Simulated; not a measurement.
The system is SnS.

```
Sn S
1.0
     2.07400   -5.74000    0.00000
     2.07400    5.74000    0.00000
     0.00000    0.00000    4.17700
Sn S
2 2
Direct
  0.12000 0.88000 0.75000
  0.88000 0.12000 0.25000
  0.34900 0.65100 0.75000
  0.65100 0.34900 0.25000
```

Measurements of this composition are mostly on another form, of space group No. 62.

```yaml
Program: an electronic-structure code
Task: relaxation of cell and atoms
Functional: PBEsol
Dispersion: D3(BJ)
Potentials_or_basis: built-in PAW
Cutoff: "420 eV (not typed: the program's choice for these potentials)"
k_mesh: 7 × 7 × 7
Occupations: fermi-dirac, width 0.05 eV
Spin: no spin polarisation
```

At the start: volume 24.86 Å³/atom.

**Question.** Where does the relaxation end?

**Answer.** It ends after 7 steps and the volume is 21.92 Å³/atom (-11.8 %); space group Cmcm (No. 63, to 0.05 Å).

Step by step:
```
step  energy change (eV)  largest force (eV/Å)  volume (Å³)
   1              0.0000                0.4840        99.45
   2             -0.2341                0.3767        87.36
   3             -0.2542                0.0404        88.56
   4             -0.2560                0.0298        87.68
   5             -0.2562                0.0120        87.68
   6             -0.2562                0.0037        87.67
   7             -0.2542                0.0031        87.67
```

Final structure:
```
Sn S
1.0
     1.99572   -5.51910    0.00000
     1.99572    5.51910    0.00000
     0.00000    0.00000    3.97963
Sn S
2 2
Cartesian
  1.9957 4.1864 2.9847
  1.9957 -4.1864 0.9949
  1.9957 1.6005 2.9847
  1.9957 -1.6005 0.9949
```

Caveat: the plane-wave basis is chosen anew once the cell has moved, so the energies of steps on either side of that aren't comparable; the volume moved by -12 % from the deposited cell, more than functionals usually miss; pairwise dispersion overbinds metals, which lowers pressure and volume; the PAW data sets come from PBE, with cores solved anew for the run's functional, which leaves a small shift of forces and pressure.

The PBEsol+D3(BJ) cell relaxation behind this (4 atoms in its input) took 47 s on 2 threads of Intel Xeon at 2.7 GHz, with a peak memory of 0.51 GiB. Command: `dft run input.yaml --threads 2 --pin off --max-ram 5632MiB --backend cpu --events-out ev --progress --plain --runs-dir out`. The host was shared with other jobs. The program was a development build.
